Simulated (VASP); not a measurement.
Set up this calculation in VASP 6.6.1, as the native input.

```yaml
Task: density of states
Functional: PBE
Potentials_or_basis: VASP PAW PBE potentials, release 64 (Ti_sv, H)
Cutoff: 520 eV
k_mesh: 12 × 12 × 12
Occupations: methfessel-paxton, width 0.05 eV
Spin: no spin polarisation
Dipole_correction: no
k_mesh_for_the_DOS: 18 × 18 × 18
Occupations_for_the_DOS: tetrahedron
Further_INCAR_settings: ALGO = Normal; EDIFF = 1e-07; NBANDS = 14
```

Crystal: TiH2.

```
CELL_PARAMETERS angstrom
-1.71978 1.71978 2.29824
1.71978 -1.71978 2.29824
1.71978 1.71978 -2.29824
ATOMIC_POSITIONS crystal
Ti 0.00000 0.00000 0.00000
H 0.25000 0.75000 0.50000
H 0.75000 0.25000 0.50000
```

The cell isn't the ideal one: volume scaled by 1.25.

These files were run (other wordings do the same):

POSCAR

```
TiH2
1.0
   -1.7197774913      1.7197774913      2.2982432056
    1.7197774913     -1.7197774913      2.2982432056
    1.7197774913      1.7197774913     -2.2982432056
Ti H
1 2
Direct
    0.0000000000      0.0000000000      0.0000000000
    0.2500000000      0.7500000000      0.5000000000
    0.7500000000      0.2500000000      0.5000000000
```

INCAR.step1

```
SYSTEM = TiH2
ALGO = Normal
EDIFF = 1E-7
ENCUT = 520
GGA = PE
ISIF = 2
ISMEAR = 1
LASPH = .TRUE.
LCHARG = .TRUE.
LMAXMIX = 4
LREAL = .FALSE.
LWAVE = .FALSE.
NBANDS = 14
NELM = 60
PREC = Accurate
SIGMA = 0.05
```

KPOINTS.step1

```
k-points
0
G
  12 12 12
  0 0 0
```

INCAR.step2

```
SYSTEM = TiH2
ALGO = Normal
EDIFF = 1E-7
ENCUT = 520
GGA = PE
ICHARG = 11
ISIF = 2
ISMEAR = -5
LASPH = .TRUE.
LCHARG = .FALSE.
LMAXMIX = 4
LORBIT = 10
LREAL = .FALSE.
LWAVE = .FALSE.
NBANDS = 14
NEDOS = 2001
NELM = 60
PREC = Accurate
SIGMA = 0.05
```

KPOINTS.step2

```
k-points
0
G
  18 18 18
  0 0 0
```

Potentials or basis: VASP PAW PBE potentials, release 64 (Ti_sv, H).

Command:

```sh
$ cat potpaw_PBE.64/Ti_sv/POTCAR potpaw_PBE.64/H/POTCAR > POTCAR
$ cp INCAR.step1 INCAR
$ cp KPOINTS.step1 KPOINTS
$ mpirun -np 1 vasp_std > vasp.out
$ cp INCAR.step2 INCAR
$ cp KPOINTS.step2 KPOINTS
$ mpirun -np 1 vasp_std > vasp.out
```

It gave:

The valence electrons inside the program's atomic spheres are Ti 10.06; H 0.54.

Wall time 110 s on 1 thread of Intel(R) Xeon(R) 6975P-C (Granite Rapids), with other jobs on the host, peak memory 0.3 GiB.
